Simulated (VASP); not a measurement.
**SrCo2As2 in VASP: convergence with ENCUT**

The system is SrCo2As2.

```xyz
5
Lattice="-1.9908 1.9908 5.7244 1.9908 -1.9908 5.7244 1.9908 1.9908 -5.7244" Properties=species:S:1:pos:R:3 pbc="T T T"
Sr    0.0065    0.0028   -0.0003
As   -0.0076   -0.0090    7.4236
As    0.0069    0.0060    4.0101
Co    1.9959   -0.0204    2.8620
Co   -0.0065    2.0089    2.8532
```

The cell is a database's computed one.

The cell isn't the ideal one: atoms moved at random, drawn with an rms of 0.02 Å.

```yaml
Program: VASP 6.6.1
Task: single point
Functional: PBE
Potentials_or_basis: VASP PAW PBE potentials, release 64 (Sr_sv, As, Co)
Cutoff: 200 eV
k_mesh: 7 × 7 × 7
Occupations: methfessel-paxton, width 0.1 eV
Spin: collinear spin, ferromagnetic start
Starting_moments: "[0.0, 0.0, 0.0, 2.0, 2.0] μB"
```

These are the settings of the first run; the series varies ENCUT, with any setting tied to it.

Hardware: 1 thread of Intel(R) Xeon(R) 6975P-C (Granite Rapids), on a shared host.

```csv
ENCUT,"energy less the tightest run, at zero smearing (meV/atom)",largest force (eV/Å),SCF cycles,CPU time (s),peak memory (GiB)
200 eV,148.34,0.451,17,290,0.32
250 eV,6.76,0.621,17,360,0.43
300 eV,-1.66,0.634,17,360,0.49
350 eV,0.00,0.633,17,560,0.6
400 eV,timed out after 910 s,-,-,-,-
450 eV,timed out after 960 s,-,-,-,-
500 eV,timed out after 960 s,-,-,-,-
600 eV,timed out after 960 s,-,-,-,-
800 eV,timed out after 960 s,-,-,-,-
```

Against the tightest run, the largest force stays within 0.005 eV/Å from 300 eV on. Not settled before the last step: the energy (to 1 meV/atom). The tightest run that finished is the yardstick and may itself not be fully converged.
